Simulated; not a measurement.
A sound run on NaFeO₂ (R-3m), no U (DFT, PBE, all-electron LAPW, scalar-relativistic):

```yaml
crystal:
  lattice:
    - [1.5093688722, 0.8714345246, 5.311356463]
    - [-1.5093688722, 0.8714345246, 5.311356463]
    - [0.0, -1.7428690493, 5.311356463]
  atoms:
    - { symbol: Na, position: [0.0, 0.0, 0.0] }
    - { symbol: Fe, position: [0.5, 0.5, 0.5], spin: 3.0 }
    - { symbol: O, position: [0.778, 0.778, 0.778] }
    - { symbol: O, position: [0.222, 0.222, 0.222] }
magnetization:
  spin_polarized: true
kpoints:
  mp_grid: { grid: [10, 10, 10] }
scf:
  occupations: { method: fermi_dirac, width: 0.05 }
hamiltonian:
  xc: pbe
  pseudopotentials: { kind: all_electron, lapw: { basis_error: 0.001 } }
output:
  forces: true
  stress: true
  eigenvalues: true
  hubbard: { sites: [{ species: Fe, l: d }] }
  populations: true
```

It converged in 20 iterations. Site moments (μB): Na1 0.00, Fe2 0.90, O3 0.03, O4 0.03. Cell moment 1.00 μB. Pressure -2.95 GPa.

The input is then changed, output keys apart:

```diff
-  mp_grid: { grid: [10, 10, 10] }
+  mp_grid: { grid: [7, 7, 7] }
+accuracy: medium
```

How does the run end?

Self-consistency was reached. Free energy -43151.2189 eV against -43151.2191 eV, cell moment 1.00 μB, pressure -3.02 GPa. The change did no harm here: the energy is that of the sound run to 1 meV per atom.
```
Na: projections on atomic orbitals take those of the free atom 1s2 2s2 2p6 3s1, of charge +0.00 (hamiltonian.pseudopotentials.projection_atoms)
Fe: projections on atomic orbitals take those of the free atom 1s2 2s2 2p6 3s2 3p6 3d6 4s2, of charge +0.00 (hamiltonian.pseudopotentials.projection_atoms)
O: projections on atomic orbitals take those of the free atom 1s2 2s2 2p4, of charge +0.00 (hamiltonian.pseudopotentials.projection_atoms)
LAPW: plane waves up to 10.641 Å⁻¹, error target 1.0e-3 eV per atom; small_component_spin mean_spin; O in spheres of 0.883 Å, 8 of its electrons in bands, Dirac shells []; Na in spheres of 1.070 Å, 9 of its electrons in bands, Dirac shells []; Fe in spheres of 1.070 Å, 16 of its electrons in bands, Dirac shells [] (how accurate: hamiltonian.pseudopotentials.lapw.basis_error, Limitations)
Engine: dft
Pseudopotentials: kind: all_electron
Pseudopotential: Na, LAPW, valence charge 9, lapw/all_electron/scalar/gaussian/Na, Koelling and Harmon's equation, gaussian nucleus
Pseudopotential: Fe, LAPW, valence charge 16, lapw/all_electron/scalar/gaussian/Fe, Koelling and Harmon's equation, gaussian nucleus
Pseudopotential: O, LAPW, valence charge 8, lapw/all_electron/scalar/gaussian/O, Koelling and Harmon's equation, gaussian nucleus
Functional definition: PBE
  parameter kappa = 0.804
  parameter beta = 0.06672455060314922
  exchange = pbe_x(kappa = kappa, mu = beta*pi^2/3)
  correlation = pbe_c(beta = beta)
[...]
       -0.000000      -0.000000      -0.343607
  P = ⅓ Tr σ = -3.0176 GPa (-30.176 kbar)
--- Band table (eV; the first three rows and the last of 88) ---
  k-point 0 ↑: bands = ["-496.3793", "-496.3793", "-77.5273", "-43.6319", "-43.6319", "-43.4664", "-42.1724", "-14.0755", "-14.0281", "-14.0281", "-9.9898", "-7.9229", "3.4833", "4.2226", "4.2226", "7.2391", "7.5576", "7.5576", "8.7411", "8.7411", "9.8228", "12.2760", "12.3878", "12.3878", "17.1501", "19.1716", "25.2821"]
  k-point 1 ↑: bands = ["-496.3793", "-496.3793", "-77.5264", "-43.6432", "-43.6346", "-43.4648", "-42.1684", "-14.0718", "-14.0632", "-14.0368", "-9.7811", "-7.9756", "3.7499", "4.0424", "4.3727", "6.4483", "7.0536", "7.4956", "9.0414", "9.1108", "9.8039", "11.7734", "12.2635", "13.0643", "17.6704", "19.6849", "23.8412"]
  k-point 2 ↑: bands = ["-496.3793", "-496.3793", "-77.5242", "-43.6683", "-43.6404", "-43.4610", "-42.1593", "-14.1668", "-14.0564", "-14.0354", "-9.2658", "-8.1118", "3.6787", "4.3370", "4.7454", "5.1658", "6.3795", "7.5156", "9.2375", "9.3105", "9.5876", "11.1337", "12.1566", "14.5911", "18.1511", "20.7073", "21.4326"]
  k-point 43 ↓: bands = ["-496.3519", "-496.3519", "-76.5249", "-42.6923", "-42.6832", "-42.4349", "-42.1683", "-14.0756", "-14.0709", "-14.0372", "-9.6263", "-8.0127", "4.0597", "4.5143", "4.5855", "6.6220", "6.9137", "7.1535", "9.8283", "9.9755", "10.9199", "12.1187", "12.7130", "14.2413", "16.9919", "19.6417", "23.5397"]
--- Löwdin populations: 4 sites ---
  site symbol       q [e]    m [muB]
     0     Na     10.2776    -0.0005
     1     Fe     24.8838     0.9169
     2      O      8.8484     0.0423
     3      O      8.8484     0.0423
  spilling = 0.002674 (of n_electrons = 53.000000)
```

Of two timed runs behind this (inputs of 4 atoms), the shorter took 12 s of wall time and the longer 34 s, on 2 threads of AMD EPYC 9R45 (Zen 5). Launch command: `dft run input.yaml --threads 2 --pin off --max-ram 6144MiB --backend cpu --events-out ev --progress --plain --runs-dir out`. The hosts were shared, and the program was a development build.
